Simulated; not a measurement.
# BN: the effect of functional

BN:

```
N B
1.0
     2.55723    0.00000    0.00000
    -1.27116    2.21891    0.00000
    -0.64303   -1.10946    3.08182
N B
1 1
Direct
  0.66851 0.33238 0.98500
  0.97964 0.98350 0.00181
```

The cell comes from a database or a generator and needn't be the stable form of this composition.

The cell isn't the ideal one: volume scaled by 1.06.

Alike in all runs:

- Program: an electronic-structure code
- Task: single point
- Potentials or basis: all-electron LAPW, scalar-relativistic
- Basis error allowed: 0.001 eV/atom
- k mesh: 13 × 13 × 9
- Occupations: fermi-dirac, width 0.05 eV
- Spin: no spin polarisation

```csv
functional,cutoff,gap on the mesh (eV),pressure (GPa),largest force (eV/Å)
LDA,540 eV (chosen from the basis error),?,?,?
PBEsol,538 eV (chosen from the basis error),2.74,-12.6,2.40
r2SCAN,537 eV (chosen from the basis error),3.30,-13.6,2.40
```

Task: What does the run with functional LDA give?

Result: gap on the mesh 2.67 eV; pressure -17.5 GPa; largest force 2.37 eV/Å.

Caveats: an odd mesh through Γ misses points on the zone boundary, where band edges often lie; forces of over 1 eV/Å show positions far from the minimum, so gaps and moduli don't describe the material at rest.

Wall time of the runs with 2 atoms in the input: PBEsol single point, 3.5 min; LDA single point, 3.6 min; r2SCAN single point, 3.7 min. They ran on one thread of Arm Neoverse N1. Each time covers all that its run computed. The hosts were shared with other jobs. The program was a development build.
